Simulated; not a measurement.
The system is SiTe2.

```
Te Si
1.0
     3.80047    0.00000    0.00000
    -1.90024    3.29130    0.00000
     0.00000    0.00000    7.07909
Te Si
2 1
Direct
  0.66667 0.33333 0.22659
  0.33333 0.66667 0.77341
  0.00000 0.00000 0.00000
```

The cell comes from a database or a generator and needn't be the stable form of this composition.

| Property | Result |
| --- | --- |
| Program | unnamed code |
| Task | relaxation of cell and atoms |
| Functional | LDA |
| Potentials or basis | built-in PAW |
| Cutoff | 420 eV (not typed: the program's choice for these potentials) |
| k mesh | 8 × 8 × 4 |
| Occupations | fermi-dirac, width 0.05 eV |
| Spin | no spin polarisation |

At the start: volume 29.52 Å³/atom.

Question: How do energy, volume and symmetry change on relaxing?

Answer: It ends after 7 steps and the volume is 26.09 Å³/atom (-11.6 %); space group P-3m1 (No. 164, to 0.05 Å).

Step by step:
```tsv
step	energy change (eV)	largest force (eV/Å)	volume (Å³)
1	0.0000	0.0016	88.55
2	-0.0587	0.0555	82.58
3	-0.0662	0.0220	80.33
4	-0.0711	0.0754	78.32
5	-0.0722	0.0445	77.86
6	-0.0724	0.0077	78.26
7	-0.0706	0.0078	78.26
```

Final structure:
```yaml
crystal:
  lattice:
    - [3.71469, 0.00000, 0.00000]
    - [-1.85735, 3.21702, 0.00000]
    - [0.00000, 0.00000, 6.54896]
  atoms:
    - { symbol: Te, position: [0.66667, 0.33333, 0.24840] }
    - { symbol: Te, position: [0.33333, 0.66667, 0.75160] }
    - { symbol: Si, position: [0.00000, 0.00000, 0.00000] }
```

Caveat: the plane-wave basis is chosen anew once the cell has moved, so the energies of steps on either side of that aren't comparable; the PAW data sets come from PBE, with cores solved anew for the run's functional, which leaves a small shift of forces and pressure.

Cost: the LDA cell relaxation behind this (3 atoms in its input) needed 33 s of wall time on 2 threads of Intel Xeon at 2.5 GHz (Skylake/Cascade Lake), with a peak memory of 0.42 GiB. Launch command: `dft run input.yaml --threads 2 --pin off --max-ram 5632MiB --backend cpu --events-out ev --progress --plain --runs-dir out`. The host was shared with other jobs. The program was a development build.
